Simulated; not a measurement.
**Ti₂Pd: enthalpy under pressure, worked through**

These are results of an electronic-structure code, DFT PBEsol, scalar-relativistic, plane waves, PAW, not measurements. Run with 420 eV cutoff, 20×20×20 k-mesh, Gaussian smearing of 0.10 eV, no spin polarisation.

Starting point, cell and atoms relaxed:

```
CELL_PARAMETERS angstrom
-1.54324 1.54324 4.89656
1.54324 -1.54324 4.89656
1.54324 1.54324 -4.89656
ATOMIC_POSITIONS crystal
Ti 0.33575 0.33575 0.00000
Ti 0.66425 0.66425 0.00000
Pd 0.00000 0.00000 0.00000
```

Cell and atoms were relaxed at each target pressure within the start's symmetry (I4/mmm), at zero temperature; other phases can be more stable under pressure. H = E + PV with P the target; E is the free energy at the smearing used, whose derivative the pressure is, per atom and counted from zero pressure.

| P (GPa) | V (Å³/atom) | E − E0 (meV) | H − H0 (meV) |
| --- | --- | --- | --- |
| 0 | 15.549 | 0.0 | 0.0 |
| 2 | 15.355 | 1.2 | 192.9 |
| 5 | 15.086 | 7.0 | 477.8 |
| 10 | 14.686 | 25.6 | 942.2 |
| 20 | 14.018 | 87.3 | 1837.1 |
| 40 | 13.014 | 271.7 | 3520.7 |

Task: Thermodynamics gives dH/dP = V along a relaxed path. Integrate V over P by the trapezoid rule and compare with the computed enthalpies.

Result: With 1 eV/Å³ = 160.22 GPa, each step adds the mean volume times ΔP / 160.22:
| P (GPa) | ∫V dP (meV) | H − H0 (meV) | difference (meV) |
| --- | --- | --- | --- |
| 2 | 192.9 | 192.9 | 0.0 |
| 5 | 477.9 | 477.8 | 0.1 |
| 10 | 942.4 | 942.2 | 0.3 |
| 20 | 1838.2 | 1837.1 | 1.1 |
| 40 | 3525.4 | 3520.7 | 4.7 |

V(P) curves upward, so the trapezoid rule runs high; integrating a smooth curve through the same points puts that excess at about 4.5 meV at 40 GPa, against the 4.7 meV found.

Task: At 40 GPa, how much of the enthalpy change is stored energy and how much is the PV term?

Result: E rises by 272 meV/atom and PV is 40 × 13.014 / 160.22 = 3249 meV/atom, so PV makes 92 % of ΔH. So between rival structures at high pressure a small difference in volume can outweigh the difference in energy: 1 % of this volume is worth 32.5 meV/atom at this pressure.

Task: What bulk modulus do the lowest pressures give?

Result: From the pressures that the runs reached, -2.01 GPa (15.757 Å³) and 1.99 GPa (15.355 Å³), B = −ΔP/Δln V = 4.00 / 0.0258 = 155 GPa, a mean over that range.

Run times: 7 of the runs behind this (inputs of 3 atoms) took 65 to 77 s of wall time each (median 71 s), on one thread (processor not recorded). For example: PBEsol cell relaxation, 72 s. Launch command: `dft run input.yaml --threads 1 --pin off --max-ram 1331MiB --backend cpu --events-out ev --progress --plain --runs-dir out`. The program was a development build.
